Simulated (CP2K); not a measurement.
Crystal: SiO2.

```xyz
9
Lattice="5.0605 0.0000 0.0000 -2.5303 4.3825 0.0000 0.0000 0.0000 5.5414" Properties=species:S:1:pos:R:3 pbc="T T T"
Si    2.5303    0.0000    0.0000
Si    1.2651    2.1913    3.6942
Si   -1.2651    2.1913    1.8471
O    -0.9468    3.4683    0.9236
O     0.0000    1.8284    2.7707
O     1.5835    0.9142    4.6178
O     3.4770    0.9142    0.9236
O     2.5303    2.5541    2.7707
O     0.9468    3.4683    4.6178
```

The cell comes from a database or a generator and needn't be the stable form of this composition.

Program: CP2K 2026.2. Alike in all runs: task band structure; level PBE; no spin polarisation; cell as given; k mesh 5 × 5 × 4; smearing fermi-dirac 0.05 eV.

Question: Order these runs on this cell by their band gap on the k mesh, lowest first.
A. potentials or basis GTH_POTENTIALS Si GTH-PBE-q4, O GTH-PBE-q6; DZVP-MOLOPT-SR-GTH basis; ADDED_MOS [24]
B. potentials or basis GTH_POTENTIALS Si GTH-PBE-q4, O GTH-PBE-q6; SZV-MOLOPT-SR-GTH basis; ADDED_MOS [12]
C. potentials or basis POTENTIAL_UZH Si GTH-PBE-q4, O GTH-PBE-q6; TZV2P-MOLOPT-PBE-GTH basis; ADDED_MOS [24]
D. potentials or basis GTH_POTENTIALS Si GTH-PBE-q4, O GTH-PBE-q6; TZVP-MOLOPT-GTH basis; ADDED_MOS [24]

Answer: C (5.70 eV), D (6.09 eV), B (6.46 eV), A (7.07 eV).

Caveats: the basis of atomic orbitals isn't converged, which shifts pressures, moduli and gaps; a minimal basis gives rough bond lengths, pressures and levels (some runs).

A k mesh can miss the band edges.

Time and hardware: 4 timed runs behind this (PBE band structure; inputs of 9 atoms) took 11 to 87 s of wall time each, on 2 MPI ranks of Arm Neoverse V2. Launch command: `OMP_NUM_THREADS=1 mpirun -n 2 cp2k.psmp -i sio2_bands.inp -o sio2_bands.out`. The hosts were shared with other jobs.
